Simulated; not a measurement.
H in its lowest state found on the top face of a (111) slab of HfN (Fm-3m (No. 225)), 7 planes, outer planes N (top) and N (bottom); 1 a cell of 8.77 Å², its atoms last:

```xyz
8
Lattice="3.1831 0.0000 0.0000 -1.5915 2.7566 0.0000 0.0000 0.0000 26.7969" Properties=species:S:1:pos:R:3 pbc="T T T"
N     0.0000    1.8378    8.5000
Hf    1.5915    0.9189    9.7995
N     0.0000    0.0000   11.0990
Hf    0.0000    1.8378   12.4269
N     1.5915    0.9189   13.7331
Hf    0.0000    0.0000   15.0393
N     0.0000    1.8378   16.1558
H     0.0000    1.8378   17.1795
```

Level of theory: DFT PBEsol, scalar-relativistic, plane waves, PAW. Settings: cutoff 420 eV, Γ-centred mesh 9×9×1 on the computed 8-atom cell, Gaussian smearing of 0.10 eV; no spin polarisation. The cell repeats along c with a dipole correction in the vacuum.

The clean top face has a work function of 6.23 eV. Adsorption changes the slab's dipole along +c by Δp = +0.2048 e·Å a cell (+0.98 D an adsorbate).

(1) What change of work function does the Helmholtz equation give?

(2) How does that compare with the calculation?

(3) What does the sign say about the electrons?

Spin-orbit coupling is left out, which matters for the bands of heavy elements. Spin polarisation was left out, and a magnetic state may lie lower.

## Answers

(1) A sheet of dipoles makes a step in an electron's potential energy of −e·Δp/(ε0·A), and e/ε0 = 180.95 eV·Å for Δp in e·Å: −180.95 × (0.2048)/8.77 = -4.23 eV. This is the change of φ(top) − φ(bottom). If the bottom face is unmoved, φ(top) becomes 2.01 eV.

(2) φ(top) changes by -4.00 eV and φ(bottom) by +0.23 eV, so their difference changes by -4.23 eV. The slab is thin enough for the adsorbate to shift the Fermi level against the bottom face too.

(3) The change of dipole points out of the surface, so the work function falls. Electrons move towards the slab, or their spill-out is pushed back. Δp also holds the adsorbate's own dipole and the moves of the surface atoms, so it isn't a charge transfer alone.

Wall times, where recorded: PBEsol cell relaxation (2 atoms), 10 s on 2 threads; PBEsol single point, 27 s on one thread; PBEsol relaxation (4 runs, 7 to 8 atoms), 36 s to 3.6 min each on 2 threads. They ran on various Arm Neoverse and Intel Xeon processors (where recorded). Launch command of the longest: `dft run input.yaml --threads 2 --pin off --max-ram 5120MiB --backend cpu --events-out ev --progress --plain --runs-dir out`. This isn't a like-for-like benchmark. Some hosts were shared, so the times are rough. The program was a development build.
